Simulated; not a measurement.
**CdAg under strain**

Method: DFT r2SCAN, scalar-relativistic, plane waves, PAW. (500 eV cutoff, 16×16×16 k-mesh, Gaussian smearing of 0.10 eV, no spin polarisation)

The relaxed crystal:

```yaml
crystal:
  lattice:
    - [3.34644, 0.00000, 0.00000]
    - [0.00000, 3.34644, 0.00000]
    - [0.00000, 0.00000, 3.34644]
  atoms:
    - { symbol: Cd, position: [0.50000, 0.50000, 0.50000] }
    - { symbol: Ag, position: [0.00000, 0.00000, 0.00000] }
```

Deformation: all cell vectors scaled alike, the atoms relaxed, all within the symmetry that the strain leaves. Energies are extrapolated to zero smearing. On this cell's mesh the reference holds a stress of up to 0.14 GPa.

| strain (%) | ΔE (meV/atom) | a (Å) | b (Å) | c (Å) |
| --- | --- | --- | --- | --- |
| -6.0 | 214.8 | 3.146 | 3.146 | 3.146 |
| -4.0 | 85.5 | 3.213 | 3.213 | 3.213 |
| -2.0 | 18.8 | 3.280 | 3.280 | 3.280 |
| +0.0 | 0.0 | 3.346 | 3.346 | 3.346 |
| +2.0 | 17.4 | 3.413 | 3.413 | 3.413 |
| +4.0 | 62.0 | 3.480 | 3.480 | 3.480 |
| +6.0 | 126.7 | 3.547 | 3.547 | 3.547 |

Task: What stiffness (1/V) d²E/dε² at zero strain does a cubic fit over all points give?

Result: A cubic fit gives (1/V) d²E/dε² = 814 GPa at zero strain (nine times the bulk modulus at fixed shape).

Cost: 7 runs of about 1.6 core-minutes in all, on Oxide Virtual Turin-like Processor (Zen 5) (shared hosts).